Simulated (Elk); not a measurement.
# VRu: levels along high-symmetry lines

```xyz
2
Lattice="2.9600 0.0000 0.0000 0.0000 2.9600 0.0000 0.0000 0.0000 3.0900" Properties=species:S:1:pos:R:3 pbc="T T T"
V     1.4800    1.4800    1.5450
Ru    0.0000    0.0000    0.0000
```

Atoms are numbered in the order listed.

The geometry is COD entry 1527436, unchecked; take it as a test cell.

Runs of this kind can end on a higher state of the open shell or of the magnetic order, so this needn't be the ground state of the method.

These are results of DFT, PBE, all-electron APW+lo, Dirac cores, scalar-relativistic bands in Elk 11.2.3 with local patches, not measurements.

The runs use a Γ-centred 11×11×11 k mesh, Fermi–Dirac smearing of 0.0544 eV, R·Kmax = 8 on the mean sphere radius, lmax = 10, spin-polarised from start moments V1 up, ending with a cell moment of 0.39 μB; no run of a second program bears this one out, and levels, gaps and moments can depend on Elk's basis and start.

Points in fractions of the reciprocal vectors of this cell: Γ (0, 0, 0), X (0, 0.5, 0), M (0.5, 0.5, 0), Z (0, 0, 0.5), R (0, 0.5, 0.5), A (0.5, 0.5, 0.5). The path joins them by straight lines in the order Γ–X–M–Γ–Z–R–A–Z–X; legs that retrace an earlier one aren't tabulated. Energies are in eV from the Fermi level.

Metal or insulator at this level of theory?

No gap opens: metallic or semimetallic.

Tabulate bands 11 to 18 of the spin-down channel, counted from the lowest band of the run, along the path.


```
k (1/Å)  point  band 11  band 12  band 13  band 14  band 15  band 16  band 17  band 18
   0.00      Γ    -5.52    -2.12    -2.12    -1.73     0.57     0.96     2.31     2.42
   0.27           -5.28    -2.18    -1.99    -1.81     0.49     0.88     1.83     1.84
   0.53           -4.64    -2.33    -1.96    -1.65    -0.18     0.77     0.92     1.14
   0.80           -3.93    -2.44    -2.09    -1.20    -1.09    -0.05     0.17     1.19
   1.06      X    -3.64    -2.47    -2.13    -1.62    -0.93    -0.36    -0.11     0.86
   1.33           -3.73    -2.77    -2.20    -1.97    -0.73     0.03     0.72     1.23
   1.59           -3.33    -3.01    -2.74    -1.37     0.33     0.34     1.85     1.99
   1.86           -3.78    -3.70    -1.04    -0.01     0.60     1.05     1.98     2.49
   2.12      M    -3.94    -3.94     0.45     0.73     1.12     1.12     1.28     1.83
   2.37           -3.83    -3.69    -0.88     0.01     0.76     1.13     1.23     2.47
   2.62           -3.54    -2.98    -2.43    -1.50     0.21     0.87     1.05     1.50
   2.87           -3.73    -3.10    -2.31    -2.00     0.15     0.52     0.65     0.84
   3.12           -4.71    -2.63    -2.09    -1.58     0.57     0.59     0.68     0.91
   3.37           -5.31    -2.26    -1.93    -1.81     0.59     0.81     1.73     1.87
   3.62      Γ    -5.52    -2.12    -2.12    -1.73     0.57     0.96     2.31     2.42
   3.88           -5.37    -2.12    -2.12    -1.63     0.30     1.02     1.96     1.96
   4.13           -4.85    -2.13    -2.13    -1.33    -0.41     1.06     1.06     1.14
   4.39           -4.21    -2.10    -2.10    -1.26    -0.95     0.29     0.29     1.22
   4.64      Z    -3.91    -2.06    -2.06    -1.73    -0.72    -0.02    -0.02     0.99
   4.85           -3.93    -2.32    -2.26    -1.42    -1.07    -0.05     0.67     1.21
   5.06           -3.40    -2.68    -2.27    -1.97    -0.28    -0.07     1.54     1.67
   5.28           -3.09    -2.94    -2.28    -1.10    -0.03     0.34     1.84     2.23
   5.49           -3.38    -3.37    -0.87    -0.02     0.06     0.71     1.57     2.10
   5.70      R    -3.51    -3.48    -0.08     0.53     0.73     0.79     0.82     1.69
   5.97           -3.63    -3.58    -0.10    -0.04    -0.02     0.55     0.93     1.70
   6.23           -3.88    -3.81    -1.17    -1.03     0.05     0.59     1.23     1.72
   6.50           -4.02    -2.59    -1.89    -1.69     0.14     0.58     1.55     1.78
   6.76      A    -4.11    -2.14    -1.92    -1.92     0.17     0.52     1.65     1.86
   7.01           -4.07    -2.17    -2.13    -1.96     0.15     0.58     1.59     1.74
   7.26           -3.90    -2.72    -2.71    -1.66     0.19     0.63     1.38     1.49
   7.51           -3.71    -3.27    -3.19    -1.59     0.34     0.52     0.76     1.46
   7.76           -3.69    -3.30    -2.54    -1.76    -0.05     0.29     0.54     1.50
   8.01           -3.94    -2.70    -1.97    -1.58    -0.98     0.07     0.55     1.26
   8.26      Z    -3.91    -2.06    -2.06    -1.73    -0.72    -0.02    -0.02     0.99
   8.51           -4.04    -2.29    -2.23    -1.21    -1.10     0.06     0.43     1.27
   8.75           -3.98    -2.59    -2.42    -1.56    -0.30     0.14     0.63     1.11
   9.00           -3.86    -2.77    -2.49    -1.68     0.05     0.29     0.65     0.91
   9.24           -3.86    -2.61    -2.46    -1.65    -0.27     0.04     0.55     1.28
   9.49           -3.84    -2.44    -2.27    -1.37    -1.09    -0.20     0.30     1.26
   9.73      X    -3.64    -2.47    -2.13    -1.62    -0.93    -0.36    -0.11     0.86
```

Time and hardware: the Elk run behind this (2 atoms in its input) took 6.8 min of wall time on one thread (processor not recorded).
